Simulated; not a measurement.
## BiTe3 under changes of volume

One of the cells (33.453 Å³/atom); the others are scaled copies at fixed shape and fractional positions:

```
Bi Te
1.0
     2.15840    1.24615    8.29153
    -2.15840    1.24615    8.29153
     0.00000   -2.49230    8.29153
Bi Te
1 3
Direct
  0.60743 0.60743 0.60743
  0.19482 0.19482 0.19482
  0.02272 0.02272 0.02272
  0.77652 0.77652 0.77652
```

The cell comes from a database or a generator and needn't be the stable form of this composition.

| Item | Value |
| --- | --- |
| Program | unnamed code |
| Functional | r2SCAN |
| Potentials or basis | built-in PAW |
| Cutoff | 500 eV (not typed: the program's choice for these potentials) |
| k mesh | 7 × 7 × 7 |
| Occupations | fermi-dirac, width 0.05 eV |
| Spin | no spin polarisation |

| volume (Å³/atom) | energy over the lowest point (meV/atom) | pressure (GPa) | largest force (eV/Å) |
| --- | --- | --- | --- |
| 31.445 | 12.02 | 2.7 | 0.111 |
| 32.114 | 3.51 | 1.4 | 0.145 |
| 32.783 | 0.00 | 0.3 | 0.177 |
| 33.453 | 0.94 | -0.7 | 0.207 |
| 34.122 | ? | ? | ? |
| 34.791 | 14.25 | -2.4 | 0.260 |
| 35.460 | 25.80 | -3.1 | 0.284 |

What does the run at 34.122 Å³/atom give?

Energy over the lowest point 5.83 meV/atom; pressure -1.6 GPa; largest force 0.234 eV/Å.

Worked out: A Birch-Murnaghan fit of order 3 (a polynomial in V^(-2/3)) to the other rows has its minimum at 32.97 Å³/atom with B0 = V·E''(V) = 51 GPa and B' = 4.8 at fixed shape and positions, which overstates the stiffness. It gives 5.84 meV/atom at 34.122 Å³/atom, against the run's 5.83, and -dE/dV = -1.6 GPa, against -1.6.

Energies are extrapolated to zero smearing.

Caveats: the PAW data sets come from PBE, with cores solved anew for the run's functional, which leaves a small shift of forces and pressure.

Time and hardware: 7 timed runs behind this (r2SCAN single point; inputs of 4 atoms) took 31 to 52 s of wall time each (median 35 s), on 2 threads of Intel Xeon at 2.5 GHz (Skylake/Cascade Lake). Launch command: `dft run input.yaml --threads 2 --pin off --max-ram 5632MiB --backend cpu --events-out ev --progress --plain --runs-dir out`. The hosts were shared, so the times are rough. The program was a development build.
